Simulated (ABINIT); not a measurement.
Input of an ABINIT 10.8.3 (patched build) run:

run.abi

```
# Pseudopotentials
pp_dirpath "./"
pseudos "Te.GGA_PBE-JTH.xml, Pd.GGA_PBE-JTH.xml"

# Structure
acell 3*1.0 Angstrom
rprim
     4.0365000000     0.0000000000     0.0000000000
    -2.0182500000     3.4957115424     0.0000000000
     0.0000000000     0.0000000000     5.1262000000
ntypat 2
znucl 52 46
natom 3
typat 1 1 2
xcart
     3.8139397514     2.2019791417     7.2653355450
    -0.0000000004     4.4039582841     2.4217785150
     0.0000000000     0.0000000000     0.0000000000

# Plane-wave basis
ecut 26.0
pawecutdg 48.0
pawxcdev 0

# k points
kptopt 1
ngkpt 8 8 5
nshiftk 1
shiftk 0.0 0.0 0.0

# Exchange and correlation
ixc -109134

# Bands and occupations
nband 19
occopt 3
tsmear 0.05 eV

# SCF cycle
nstep 100
tolvrs 1.0e-9

# Output
iomode 3
prtwf 0
prteig 0
prtebands 0
enunit 1
prtden 1
prtvha 1
prtvclmb 1
prtpot 1
```

Potentials or basis: JTH PAW PBE v2.0.

The run is started by

```console
$ abinit run.abi > log 2>&1
```

Question: What does it give for the largest force?

Answer: 1.102 eV/Å.

Question: Estimate the pressure.

Answer: 7.8 GPa.

Question: Predict the band gap on the k mesh.

Answer: None (metal or under the smearing width).

Stress tensor (GPa, compression positive):
```
8.40 0.00 0.00
0.00 8.40 0.00
0.00 0.00 6.66
```

Caveat: the PAW data sets were made with another functional, which shifts forces and pressure a little; the cell's inner coordinates are idealised or old, which leaves forces on the atoms. Spin-orbit coupling is left out, which matters for the levels of Te.

The PW91 single point behind this (3 atoms in its input) took 2 min of wall time on one thread of Intel Xeon 6975P-C (Granite Rapids). The host was shared, so the time is rough.
